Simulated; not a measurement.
The system is Te2Au.

```
Au Te
1.0
     3.59735   -2.20730    0.00000
     3.59735    2.20730    0.00000
    -0.00336    0.00000    5.07030
Au Te
1 2
Direct
  0.00000 0.00000 0.00000
  0.31065 0.31065 0.71167
  0.68935 0.68935 0.28833
```

Base run:

| Item | Value |
| --- | --- |
| Program | unnamed code |
| Functional | PBEsol |
| Potentials or basis | built-in PAW |
| Cutoff | 420 eV |
| Density cutoff | 1680 eV |
| k mesh | 7 × 7 × 5 |
| Occupations | fermi-dirac, width 0.05 eV |
| Spin | no spin polarisation |
| Hubbard terms | Au d U = 6 eV |

Its results: band gap on the k mesh none (metal or under the smearing width); pressure -1.0 GPa; largest force 0.408 eV/Å.

Question: The run is repeated on the same cell with these changes: hubbard terms from Au d U = 6 eV to Au d U = 1 eV. What comes out?

Answer: Band gap on the k mesh none (metal or under the smearing width); pressure -2.2 GPa; largest force 0.156 eV/Å.

Caveats: U without spin polarisation on a metal has little footing; the PAW data sets come from PBE, with cores solved anew for the run's functional, which leaves a small shift of forces and pressure; the U is typed as a test and isn't derived for this compound; the density of states is complete only up to the lowest level of the last band computed.

Not every run made on this cell is shown here.

Of two timed runs behind this (inputs of 3 atoms), the shorter needed 19 s of wall time and the longer 20 s, on 2 threads of Arm Neoverse V2. Launch command: `dft run input.yaml --threads 2 --pin off --max-ram 5632MiB --backend cpu --events-out ev --progress --plain --runs-dir out`. The hosts were shared with other jobs. The program was a development build.
